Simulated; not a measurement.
What is wrong with this input? (Mo$_{2}$N)

Intended: Mo$_{2}$N, PBE, plane waves and PAW. The input:

```yaml
crystal:
  lattice:
    - [-2.1, 2.1, 4.0]
    - [2.1, -2.1, 4.0]
    - [2.1, 2.1, -4.0]
  atoms:
    - { symbol: Mo, position: [0.258, 0.258, 0.0] }
    - { symbol: Mo, position: [0.0, 0.0, 0.0] }
    - { symbol: Mo, position: [0.492, 0.992, 0.5] }
    - { symbol: Mo, position: [0.742, 0.742, 0.0] }
    - { symbol: "N", position: [0.008, 0.508, 0.5] }
    - { symbol: "N", position: [0.75, 0.25, 0.5] }
basis:
  ecutwfc: 420
kpoints:
  mp_grid: { grid: [12, 12, 12] }
hamiltonian:
  xc: pbe
scf:
  occupations: { method: gaussian, width: 0.1 }
  max_iter: 99
output:
  forces: true
  stress: true
  eigenvalues: true
```

Command:

```bash
dft run input.yaml --threads 1 --pin off --max-ram 2560MiB --backend cpu --events-out ev --progress --plain --runs-dir out
```

The program printed (HF is the Harris–Foulkes energy, dr2 the density residual in eV):

```text
Pseudopotential: Mo, paw, valence charge 14, recommended cutoff 420 eV (normal)
Pseudopotential: N, paw, valence charge 5, recommended cutoff 420 eV (normal)
Crystal: 6 atoms, lattice volume = 70.560 Å³
Basis set: ecut = 420 eV, 1345 PW (Γ), exchange–correlation on 72×72×72 points (8 copies of the dense FFT grid, shifted against one another)
Bands: 40, of which v1, the nominal top of the filled ones, is band 33 counted from 1 (32 counted from 0)
Symmetry: 4 space group operations
Space group: Imm2 (ITA 44), of the structure as read, at distance tolerance 4.1e-5 Å
k-points: 280 of 1728 (time reversal used)
Initial density: superposition of atomic densities, corrected by the library's trained network
SCF iter   1: HF=-20579.876161 eV  Δρ=2.17e-2  dr2=2.64e-1
SCF iter   2: HF=-20579.850792 eV  Δρ=1.12e-2  dr2=7.21e-2
SCF iter   3: HF=-20579.841009 eV  Δρ=1.46e-3  dr2=1.23e-3
SCF iter   4: HF=-20579.840869 eV  Δρ=3.19e-4  dr2=1.25e-4
SCF iter   5: HF=-20579.840852 eV  Δρ=9.96e-5  dr2=7.02e-6
SCF iter   6: HF=-20579.840850 eV  Δρ=2.49e-5  dr2=4.45e-7
SCF iter   7: F=-20579.840850 eV  HF=-20579.840850 eV  Δρ=6.20e-6  dr2=2.70e-8
SCF 1 converged in 7 iterations: F = -20579.840850 eV  dr2 = 2.70e-8
SCF converged after 7 iterations
Free energy (F): -20579.840850 eV
E sigma→0 (E₀):  -20579.829230 eV
Entropy (-TS):   -0.023240 eV (-3.873 meV/atom)
Fermi energy:    20.762957 eV
--- Forces (eV/Å), atoms counted from 1 ---
  atom   1  Mo     0.00000000     0.00000000     9.87778026
  atom   2  Mo     0.00000000     0.00000000     0.42603030
  atom   3  Mo     0.00000000     0.00000000    -2.34928868
  atom   4  Mo     0.00000000     0.00000000    -9.64456711
  atom   5  N      0.00000000     0.00000000     2.07227997
  atom   6  N      0.00000000     0.00000000    -0.38219914
--- Stress (GPa, compression-positive) ---
       12.647013       0.000000       0.000000
        0.000000      90.622930       0.000000
        0.000000       0.000000     102.711701
  P = ⅓ Tr σ = 68.6605 GPa (686.605 kbar)
```

Task: Which fault does the input hold?
A. A cutoff far under the potentials' need
B. Starting moments without spin polarisation
C. A functional's name that the program doesn't know
D. Two atoms' positions swapped
E. A total moment locked at a wrong value

Result: D. Two unlike atoms sit on each other's sites. The cure is the atoms on their own sites.

The change to the input (which also takes the iteration limit of the reference run):

```diff
 crystal:
   atoms:
-    - { symbol: Mo, position: [0.0, 0.0, 0.0] }
+    - { symbol: Mo, position: [0.008, 0.508, 0.5] }
-    - { symbol: "N", position: [0.008, 0.508, 0.5] }
+    - { symbol: "N", position: [0.0, 0.0, 0.0] }
 scf:
-  max_iter: 99
```

With the mended input the run converges and gives a pressure of 10.62 GPa, a largest force of 0.397 eV/Å, no gap. The faulty run's energy lay 2.30 eV per atom higher.

The mended run took 37 s on 1 thread of Arm Neoverse V2, on a shared host, peak memory 0.55 GiB.